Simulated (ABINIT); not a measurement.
TaN: band structure with r2SCAN

TaN:

```
Ta N
1.0
     0.00000    2.21132    2.21132
     2.21132    0.00000    2.21132
     2.21132    2.21132    0.00000
Ta N
1 1
Direct
  0.50000 0.50000 0.50000
  0.00000 0.00000 0.00000
```

The cell comes from a database or a generator and needn't be the stable form of this composition.

- Program: ABINIT 10.8.3 (patched build)
- Task: band structure
- Functional: r2SCAN
- Potentials or basis: JTH PAW LDA v2.0
- Cutoff: 816 eV
- k mesh: 10 × 10 × 10
- Occupations: fermi-dirac, width 0.05 eV
- Spin: no spin polarisation
- Fine-grid cutoff: 1414.99 eV

* Pressure: -4.9 GPa
* Band gap on the k mesh: none (metal or under the smearing width)
* Valence electrons inside the program's atomic spheres: Ta 10.69; N 2.55

Levels at the corners of the path, in eV from the Fermi level:
```csv
point,band 6,band 7,band 8,band 9,band 10,band 11,band 12,band 13
Γ,-4.12,-4.12,-4.12,-2.13,-2.13,-2.13,0.12,0.12
X,-7.05,-5.51,-4.97,-4.97,2.15,3.44,3.44,4.52
W,-7.75,-7.12,-7.12,-0.23,-0.23,3.45,4.04,4.65
K,-7.99,-7.18,-6.48,-2.28,2.44,2.49,4.57,5.06
Γ,-4.12,-4.12,-4.12,-2.13,-2.13,-2.13,0.12,0.12
L,-10.68,-7.85,-7.85,1.86,1.86,2.00,3.95,7.63
U,-7.99,-7.18,-6.48,-2.28,2.44,2.49,4.57,5.06
W,-7.75,-7.12,-7.12,-0.23,-0.23,3.45,4.04,4.65
L,-10.68,-7.85,-7.85,1.86,1.86,2.00,3.95,7.63
K,-7.99,-7.18,-6.48,-2.28,2.44,2.49,4.57,5.06
```

It took 2.4 min on 1 thread of Intel(R) Xeon(R) 6975P-C (Granite Rapids), on a shared host, peak memory 0.15 GiB.

Caveat: the PAW data sets were made with another functional, which shifts forces and pressure a little; spin-orbit coupling is left out, which moves the levels of the heavy elements.
